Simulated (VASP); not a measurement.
# SiO2 (P3_121) in VASP: notebook

One crystal, SiO2, is run at these levels: PBE+D3(BJ); tasks: single point, relaxation of cell and atoms.

Everything below comes from runs of VASP 6.6.1. Logs are shortened: lines on timing, memory, paths and dates and some standing lists are left out, and cuts for length are marked.

## Step 1: The structure

Symmetry: P3_121, No. 152, trigonal system. Conventional cell: a = 4.919 Å, b = 4.919 Å, c = 5.425 Å, α = 90.00°, β = 90.00°, γ = 120.00°. Si (site symmetry 2) has 4 O at 1.62 to 1.63 Å as nearest neighbours. O (site symmetry 1) has 2 Si at 1.62 to 1.63 Å as nearest neighbours.

The cell comes from a database or a generator and needn't be the stable form of this composition.

## Step 2: Single point, PBE+D3(BJ)

The input, INCAR:

```
SYSTEM = SiO2
PREC = Accurate
ENCUT = 520
EDIFF = 1E-6
ISMEAR = 0
SIGMA = 0.02
LREAL = .False.
LASPH = .True.
NELM = 100
ALGO = Normal
ISIF = 2
LWAVE = .False.
LCHARG = .False.
GGA = PE
IVDW = 12
NBANDS = 34
```

The input, KPOINTS:

```
Automatic mesh
0
Gamma
  6 6 4
  0 0 0
```

The input, POSCAR:

```
SiO2
1.0
    4.9190126791     -0.0000000029      0.0000000000
   -2.4595063370      4.2599899431      0.0000000000
    0.0000000000      0.0000000000      5.4245316590
Si O
3 6
Direct
    0.5334724249      0.5334724249      0.0000000000
    0.0000000000      0.4665275751      0.6666666667
    0.4665275751      0.0000000000      0.3333333333
    0.2732852316      0.4103036999      0.7803035772
    0.5896963001      0.8629815317      0.1136369105
    0.1370184683      0.7267147684      0.4469702439
    0.4103036999      0.2732852316      0.2196964228
    0.7267147684      0.1370184683      0.5530297561
    0.8629815317      0.5896963001      0.8863630895
```

Potentials or basis: VASP PAW PBE potentials, release 64 (Si, O).

Launch:

```bash
cat potpaw_PBE.64/Si/POTCAR potpaw_PBE.64/O/POTCAR > POTCAR
mpirun -np 1 vasp_std > vasp.out
```

OUTCAR:

```text
SYSTEM = SiO2
   PREC = Accurate
   ENCUT = 520
   EDIFF = 1E-6
   ISMEAR = 0
   LREAL = .False.
   LASPH = .True.
   NELM = 100
   ISIF = 2
   GGA = PE
   IVDW = 12
 IVDW          = 12

 ion  position               nearest neighbor table
   1  0.533  0.533  0.000-   5 1.62   9 1.62   7 1.63   4 1.63   3 3.07   2 3.07   3 3.07   2 3.07

   2  0.000  0.467  0.667-   4 1.62   8 1.62   9 1.63   6 1.63   1 3.07   1 3.07   3 3.07   3 3.07

   3  0.467  0.000  0.333-   7 1.62   6 1.62   5 1.63   8 1.63   1 3.07   1 3.07   2 3.07   2 3.07

   4  0.273  0.410  0.780-   2 1.62   1 1.63
   5  0.590  0.863  0.114-   1 1.62   3 1.63
   6  0.137  0.727  0.447-   3 1.62   2 1.63
   7  0.410  0.273  0.220-   3 1.62   1 1.63
   8  0.727  0.137  0.553-   2 1.62   3 1.63
   9  0.863  0.590  0.886-   1 1.62   2 1.63

  LATTYP: Found a hexagonal cell.
 ALAT       =     4.9190126791
 C/A-ratio  =     1.1027683832

  Lattice vectors:

 A1 = (   4.9190126791,  -0.0000000029,   0.0000000000)
 A2 = (  -2.4595063370,   4.2599899431,   0.0000000000)
 A3 = (   0.0000000000,   0.0000000000,   5.4245316590)

Analysis of symmetry for initial positions (statically):
=====================================================================
 Subroutine PRICEL returns:
 Original cell was already a primitive cell.

 Routine SETGRP: Setting up the symmetry group for a
 hexagonal supercell.

 Subroutine GETGRP returns: Found  6 space group operations
 (whereof  2 operations were pure point group operations)
 out of a pool of 24 trial point group operations.

The static configuration has the point symmetry C_2 .
 The point group associated with its full space group is D_3 .

Analysis of symmetry for dynamics (positions and initial velocities):
=====================================================================
 Subroutine PRICEL returns:
 Original cell was already a primitive cell.

 Routine SETGRP: Setting up the symmetry group for a
 hexagonal supercell.

 Subroutine GETGRP returns: Found  6 space group operations
 (whereof  2 operations were pure point group operations)
 out of a pool of 24 trial point group operations.

The dynamic configuration has the point symmetry C_2 .
 The point group associated with its full space group is D_3 .

 Subroutine INISYM returns: Found  6 space group operations
 (whereof  2 operations are pure point group operations),
 and found     1 'primitive' translations

----------------------------------------------------------------------------------------

                                     Primitive cell

  volume of cell :     113.6708

  direct lattice vectors                    reciprocal lattice vectors
     4.919012679 -0.000000003  0.000000000     0.203292828  0.117371169  0.000000000
    -2.459506337  4.259989943  0.000000000     0.000000000  0.234742338  0.000000000
     0.000000000  0.000000000  5.424531659     0.000000000  0.000000000  0.184347712

  length of vectors
     4.919012679  4.919012679  5.424531659     0.234742338  0.234742338  0.184347712

  position of ions in fractional coordinates (direct lattice)
     0.533472425  0.533472425  0.000000000
     1.000000000  0.466527575  0.666666667
     0.466527575  0.000000000  0.333333333
     0.273285232  0.410303700  0.780303577
     0.589696300  0.862981532  0.113636910
     0.137018468  0.726714768  0.446970244
     0.410303700  0.273285232  0.219696423
     0.726714768  0.137018468  0.553029756
     0.862981532  0.589696300  0.886363090

  ion indices of the primitive-cell ions
   primitive index   ion index
                 1           1
                 2           2
                 3           3
                 4           4
                 5           5
                 6           6
                 7           7
                 8           8
                 9           9

----------------------------------------------------------------------------------------

 KPOINTS: Automatic mesh

Automatic generation of k-mesh.
 Grid dimensions read from file:
 generate k-points for:    6    6    4

 Generating k-lattice:

  Cartesian coordinates                     Fractional coordinates (reciprocal lattice)
     0.033882138  0.019561862  0.000000000     0.166666667  0.000000000  0.000000000
     0.000000000  0.039123723  0.000000000     0.000000000  0.166666667  0.000000000
     0.000000000  0.000000000  0.046086928     0.000000000  0.000000000  0.250000000

  Length of vectors
     0.039123723  0.039123723  0.046086928

  Shift w.r.t. Gamma in fractional coordinates (k-lattice)
     0.000000000  0.000000000  0.000000000

 Subroutine IBZKPT returns following result:
 ===========================================

 Found     24 irreducible k-points:

 Following reciprocal coordinates:
            Coordinates               Weight
  0.000000  0.000000  0.000000      1.000000
  0.166667 -0.000000  0.000000      6.000000
  0.333333 -0.000000  0.000000      6.000000
  0.500000 -0.000000  0.000000      3.000000
  0.166667  0.166667  0.000000      6.000000
  0.333333  0.166667  0.000000     12.000000
[... 16 lines left out ...]
  0.333333  0.166667  0.500000     12.000000
  0.333333  0.333333  0.500000      2.000000
   k-points           NKPTS =     24   k-points in BZ     NKDIM =     24   number of bands    NBANDS=     34
   number of dos      NEDOS =    301   number of ions     NIONS =      9
   total plane-waves  NPLWV =  64000
   dimension x,y,z NGX =    40 NGY =   40 NGZ =   40
   dimension x,y,z NGXF=    80 NGYF=   80 NGZF=   80
   ions per type =               3   6
   NGX,Y,Z   is equivalent  to a cutoff of  13.52, 13.52, 12.26 a.u.
   NGXF,Y,Z  is equivalent  to a cutoff of  27.04, 27.04, 24.52 a.u.
 SYSTEM =  SiO2
   PREC   = accura    normal or accurate (medium, high low for compatibility)
   ISTART =      0    job   : 0-new  1-cont  2-samecut
   ICHARG =      2    charge: 1-file 2-atom 10-const
   ISPIN  =      1    spin polarized calculation?
   LNONCOLLINEAR =      F non collinear calculations
   LSORBIT =      F    spin-orbit coupling
   LASPH  =      T    aspherical Exc in radial PAW
   ENCUT  =  520.0 eV  38.22 Ry    6.18 a.u.   9.15  9.15 10.09*2*pi/ulx,y,z
   NELM   =    100;   NELMIN=  2; NELMDL= -5     # of ELM steps
   EDIFF  = 0.1E-05   stopping-criterion for ELM
   LREAL  =      F    real-space projection
   EDIFFG = 0.1E-04   stopping-criterion for IOM
   NSW    =      0    number of steps for IOM
   IBRION =     -1    ionic relax: 0-MD 1-quasi-New 2-CG
   NFREE  =      0    steps in history (QN), initial steepest desc. (CG)
   ISIF   =      2    stress and relaxation
   ISYM   =      2    0-nonsym 1-usesym 2-fastsym
   POTIM  = 0.5000    time-step for ionic-motion
   TEBEG  =    0.0;   TEEND  =   0.0 temperature during run
   PSTRESS=    0.0 pullay stress
   NELECT =      48.0000    total number of electrons
   NUPDOWN=      -1.0000    fix difference up-down
   EMIN   =  10.00;   EMAX   =-10.00  energy-range for DOS
   EFERMI =   0.00;   METHOD = LEGACY
   ISMEAR =     0;   SIGMA  =   0.02  broadening in eV -4-tet -1-fermi 0-gaus
   EFERMI_NEDOS =   21; number of points for ismear=-14 and -15
   IALGO  =     38    algorithm
   IMIX   =      4    mixing-type and parameters
     AMIX     =   0.40;   BMIX     =  1.00
     AMIX_MAG =   1.60;   BMIX_MAG =  1.00
  volume/ion in A,a.u.               =      12.63        85.23
  Fermi-wavevector in a.u.,A,eV,Ry     =   1.228209  2.320979 20.524357  1.508498
  Thomas-Fermi vector in A             =   2.363143
   LORBIT       =      0    0 simple, 1 ext, 2 COOP (PROOUT), +10 PAW based schemes
   GGA     = PE    functional components
   LHFCALC =     F    Hartree Fock is set to
   AEXX    =    0.0000 exact exchange contribution
   IVDW    =    12    specifies the selected vdW correction
   LEPSILON=     F    determine dielectric tensor
   LRPA    =     F    only Hartree local field effects (RPA)
 non-spin polarized calculation
 Gauss-broadening in eV      SIGMA  =   0.02
  energy-cutoff  :      520.00
  volume of cell :      113.67
 maximum number of plane-waves:      3078
 NGX is ok and might be reduce to    40
   NGX = 19   NGY = 19   NGZ = 21

 number of electron      47.9999996 magnetization

 Free energy of the ion-electron system (eV)
  ---------------------------------------------------
  ext. energy  EPLUGINS =         0.00000000
  ---------------------------------------------------
  free energy    TOTEN  =       -71.09056180 eV

  energy without entropy =      -71.09056180  energy(sigma->0) =      -71.09056180

 E-fermi :   1.2200     XC(G=0):  -9.2250

 val. band max:        1.0694293691   @ k =   0.3333   0.3333   0.0000
 cond. band min:       6.9005565410   @ k =   0.0000   0.0000   0.0000
 fundamental gap:      5.8311271719
 Fermi energy:         1.2199645601

 k-point     1 :       0.0000    0.0000    0.0000
  band No.  band energies     occupation
      1     -18.2444      2.00000
      2     -16.7478      2.00000
      3     -16.7478      2.00000
      4     -16.1011      2.00000
      5     -16.1011      2.00000
      6     -16.0980      2.00000
[... 26 lines left out ...]
     33      13.3594      0.00000
     34      13.3607      0.00000

 k-point     2 :       0.1667   -0.0000    0.0000
  band No.  band energies     occupation
      1     -18.1633      2.00000
      2     -16.8342      2.00000
      3     -16.7370      2.00000
      4     -16.1419      2.00000
      5     -16.1168      2.00000
      6     -16.0900      2.00000
[... 26 lines left out ...]
     33      13.2056      0.00000
     34      13.3670      0.00000

 k-point     3 :       0.3333   -0.0000    0.0000
  band No.  band energies     occupation
      1     -17.9452      2.00000
      2     -17.0810      2.00000
      3     -16.7140      2.00000
      4     -16.1780      2.00000
      5     -16.1409      2.00000
      6     -16.1076      2.00000
[... 26 lines left out ...]
     33      13.0489      0.00000
     34      13.3219      0.00000

 k-point     4 :       0.5000   -0.0000    0.0000
  band No.  band energies     occupation
      1     -17.7559      2.00000
      2     -17.2912      2.00000
      3     -16.7018      2.00000
      4     -16.1874      2.00000
      5     -16.1490      2.00000
      6     -16.1219      2.00000
[... 26 lines left out ...]
     33      12.7899      0.00000
     34      13.4092      0.00000

 k-point     5 :       0.1667    0.1667    0.0000
  band No.  band energies     occupation
      1     -18.0113      2.00000
      2     -16.9994      2.00000
      3     -16.7282      2.00000
      4     -16.1696      2.00000
      5     -16.1391      2.00000
      6     -16.0982      2.00000
[... 621 lines left out ...]
 k-point    22 :       0.1667    0.1667    0.5000
  band No.  band energies     occupation
      1     -17.7221      2.00000
      2     -17.5438      2.00000
      3     -16.4635      2.00000
      4     -16.1746      2.00000
      5     -16.1253      2.00000
      6     -16.1230      2.00000
[... 26 lines left out ...]
     33      12.6897      0.00000
     34      13.0223      0.00000

 k-point    23 :       0.3333    0.1667    0.5000
  band No.  band energies     occupation
      1     -17.6792      2.00000
      2     -17.2845      2.00000
      3     -16.7861      2.00000
      4     -16.2028      2.00000
      5     -16.1489      2.00000
      6     -16.1366      2.00000
[... 26 lines left out ...]
     33      12.3315      0.00000
     34      12.8275      0.00000

 k-point    24 :       0.3333    0.3333    0.5000
  band No.  band energies     occupation
      1     -17.6575      2.00000
      2     -17.0432      2.00000
      3     -17.0432      2.00000
      4     -16.2064      2.00000
      5     -16.1584      2.00000
      6     -16.1584      2.00000
[... 26 lines left out ...]
     33      12.6528      0.00000
     34      12.6716      0.00000

------------------------ aborting loop because EDIFF is reached ----------------------------------------

 Edisp (eV)   -1.28120

 E8    (eV) :    -0.4347

  FORCE on cell =-STRESS in cart. coord.  units (eV):
  Direction    XX          YY          ZZ          XY          YZ          ZX
  --------------------------------------------------------------------------------------
  -------------------------------------------------------------------------------------
  Total       0.09615     0.09615     0.11223     0.00000     0.00000    -0.00000
  in kB       1.35523     1.35523     1.58189     0.00000     0.00000    -0.00000
  external pressure =        1.43 kB  Pullay stress =        0.00 kB

 VOLUME and BASIS-vectors are now :
 -----------------------------------------------------------------------------
  energy-cutoff  :      520.00
  volume of cell :      113.67
      direct lattice vectors                 reciprocal lattice vectors
     4.919012679 -0.000000003  0.000000000     0.203292828  0.117371169  0.000000000
    -2.459506337  4.259989943  0.000000000     0.000000000  0.234742338  0.000000000
     0.000000000  0.000000000  5.424531659     0.000000000  0.000000000  0.184347712

 POSITION                                       TOTAL-FORCE (eV/Angst)
 -----------------------------------------------------------------------------------
      1.31208      2.27259      0.00000         0.008381      0.014516      0.000000
     -1.14743      1.98740      3.61635         0.008381     -0.014516      0.000000
      2.29486     -0.00000      1.80818        -0.016761      0.000000      0.000000
      0.33515      1.74789      4.23278         0.004489      0.005019      0.001877
      0.77822      3.67629      0.61643        -0.006592      0.001378      0.001877
     -1.11336      3.09580      2.42460         0.002102     -0.006397      0.001877
      1.34614      1.16419      1.19175         0.002102      0.006397     -0.001877
      3.23772      0.58370      2.99993        -0.006592     -0.001378     -0.001877
      2.79466      2.51210      4.80810         0.004489     -0.005019     -0.001877
 -----------------------------------------------------------------------------------
    total drift:                                0.000015      0.000025      0.000000

  FREE ENERGIE OF THE ION-ELECTRON SYSTEM (eV)
  ---------------------------------------------------
  free  energy   TOTEN  =       -72.3717657035 eV

  energy  without entropy=      -72.3717657035  energy(sigma->0) =      -72.37176570
```

Run time: 71 s. Hardware: 1 thread of Intel Xeon Platinum 8259CL at 2.50GHz (Skylake/Cascade Lake), shared host; peak memory 0.26 GiB.

Results:

| Property | Result |
| --- | --- |
| Free energy | -72.3718 eV |
| Pressure | 0.1 GPa |
| Largest force | 0.017 eV/Å |
| Band gap on the k mesh | 5.83 eV, indirect (least direct gap 6.11 eV) |
| Dispersion energy per atom | -0.142 eV |

Forces on the atoms (eV/Å):
```
Si   0.008  0.015  0.000
Si   0.008 -0.015  0.000
Si  -0.017  0.000  0.000
O    0.004  0.005  0.002
O   -0.007  0.001  0.002
O    0.002 -0.006  0.002
O    0.002  0.006 -0.002
O   -0.007 -0.001 -0.002
O    0.004 -0.005 -0.002
```

Levels at points of the mesh, in eV from the valence-band top:
```tsv
k point	band 22	band 23	band 24	band 25	band 26	band 27
(0.00, 0.00, 0.00)	-0.79	-0.28	-0.28	5.83	9.18	9.18
(0.50, 0.00, 0.00)	-0.71	-0.27	-0.05	8.09	8.86	9.47
(0.00, 0.00, 0.50)	-0.28	-0.28	-0.07	7.80	7.80	9.03
(0.50, 0.00, 0.50)	-0.86	-0.57	-0.17	8.61	9.15	9.55
```

A k mesh can miss the band edges.

## Step 3: Relaxation of cell and atoms, PBE+D3(BJ)

This run uses another cell than the first one, of 13.04 Å³/atom, 1.033 times its volume.

The input, INCAR:

```
SYSTEM = SiO2
PREC = Accurate ; ENCUT = 600
EDIFF = 1E-7 ; ISMEAR = 0
SIGMA = 0.02 ; LREAL = .False.
LASPH = .True. ; NELM = 100
ALGO = Fast ; ISIF = 3
LWAVE = .False. ; LCHARG = .False.
GGA = PE ; IVDW = 12
IBRION = 2 ; NSW = 70
EDIFFG = -0.02
```

The input, KPOINTS:

```
regular mesh
0
Gamma
  6 6 4
  0 0 0
```

The input, POSCAR:

```
SiO2
1.0
    4.9738876677     -0.0000000029      0.0000000000
   -2.4869438313      4.3075130773      0.0000000000
    0.0000000000      0.0000000000      5.4796199705
Si O
3 6
Direct
    0.5290284576      0.5290284576      0.0000000000
    0.0000000000      0.4709715424      0.6666666667
    0.4709715424      0.0000000000      0.3333333333
    0.2669322089      0.4140807775      0.7858959966
    0.5859192225      0.8528514314      0.1192293299
    0.1471485686      0.7330677911      0.4525626633
    0.4140807775      0.2669322089      0.2141040034
    0.7330677911      0.1471485686      0.5474373367
    0.8528514314      0.5859192225      0.8807706701
```

Potentials or basis: VASP PAW PBE potentials, release 64 (Si, O).

Launch:

```bash
cat potpaw_PBE.64/Si/POTCAR potpaw_PBE.64/O/POTCAR > POTCAR
mpirun -np 1 vasp_std > vasp.out
```

It took 15 min on 1 thread of Intel Xeon Platinum 8259CL at 2.50GHz (Skylake/Cascade Lake), shared host; peak memory 0.31 GiB.

The run converged. Its results:

- Free energy: -72.4052 eV
- Relaxed volume: 12.55 Å³/atom
- Relaxed cell: a = 4.902 Å, b = 4.902 Å, c = 5.427 Å, α = 90.00°, β = 90.00°, γ = 120.00°
- Space group after relaxing (to 0.05 Å): P3_121 (No. 152)
- Energy gained by relaxing: 2.1 meV/atom
- Ionic steps: 16
- Pressure after relaxing: 0.1 GPa
- Largest force after relaxing: 0.006 eV/Å
- Band gap on the k mesh: 5.85 eV, indirect (least direct gap 6.13 eV)
- Dispersion energy per atom: -0.143 eV

Forces in eV/Å, atoms in the order of the input:
```
Si   0.002  0.004  0.000
Si   0.002 -0.004  0.000
Si  -0.005  0.000  0.000
O    0.005  0.001  0.003
O   -0.003  0.004  0.003
O   -0.002 -0.005  0.003
O   -0.002  0.005 -0.003
O   -0.003 -0.004 -0.003
O    0.005 -0.001 -0.003
```

Stress tensor (GPa, compression positive):
```
 0.18  0.00  0.00
 0.00  0.18  0.00
 0.00  0.00 -0.08
```

The path:
```csv
step,energy change (eV),largest force (eV/Å),pressure (GPa),volume (Å³)
1,0.0000,0.0445,-1.80,117.40
2,0.0023,0.2184,2.21,114.93
3,-0.0067,0.0996,0.01,116.24
4,-0.0090,0.0745,0.01,116.04
5,-0.0111,0.0799,-0.02,115.57
6,-0.0098,0.2167,-0.08,115.35
7,-0.0115,0.0460,-0.04,115.50
8,-0.0124,0.0411,-0.04,115.35
9,-0.0148,0.0400,-0.03,114.92
10,-0.0175,0.0341,-0.04,114.05
11,-0.0178,0.0412,-0.06,113.63
12,-0.0186,0.0914,0.13,113.14
13,-0.0186,0.0814,0.10,113.20
14,-0.0191,0.0435,0.10,113.09
15,-0.0193,0.0261,0.09,112.87
16,-0.0193,0.0059,0.09,112.93
```

Final structure:
```xyz
9
Lattice="4.9020 0.0000 0.0000 -2.4510 4.2453 0.0000 0.0000 0.0000 5.4269" Properties=species:S:1:pos:R:3 pbc="T T T"
Si    1.3104    2.2697    0.0000
Si    3.7614    1.9756    3.6179
Si   -0.1698    4.2453    1.8090
O     0.3445    1.7400    4.2284
O     0.7719    3.6736    0.6104
O    -1.1163    3.0769    2.4194
O     1.3347    1.1683    1.1985
O     3.2229    0.5717    3.0075
O     2.7955    2.5052    4.8165
```

Levels at points of the mesh, in eV from the valence-band top:
| k point | band 20 | band 21 | band 22 | band 23 | band 24 | band 25 | band 26 | band 27 | band 28 | band 29 |
| --- | --- | --- | --- | --- | --- | --- | --- | --- | --- | --- |
| (0.00, 0.00, 0.00) | -1.02 | -1.02 | -0.81 | -0.27 | -0.27 | 5.85 | 9.19 | 9.19 | 9.80 | 9.80 |
| (0.50, 0.00, 0.00) | -1.06 | -0.97 | -0.70 | -0.27 | -0.05 | 8.12 | 8.89 | 9.47 | 9.54 | 10.59 |
| (0.00, 0.00, 0.50) | -1.40 | -1.22 | -0.29 | -0.29 | -0.07 | 7.83 | 7.83 | 9.05 | 9.56 | 9.56 |
| (0.50, 0.00, 0.50) | -1.07 | -0.88 | -0.86 | -0.57 | -0.16 | 8.64 | 9.17 | 9.57 | 9.81 | 10.14 |

A k mesh can miss the band edges.
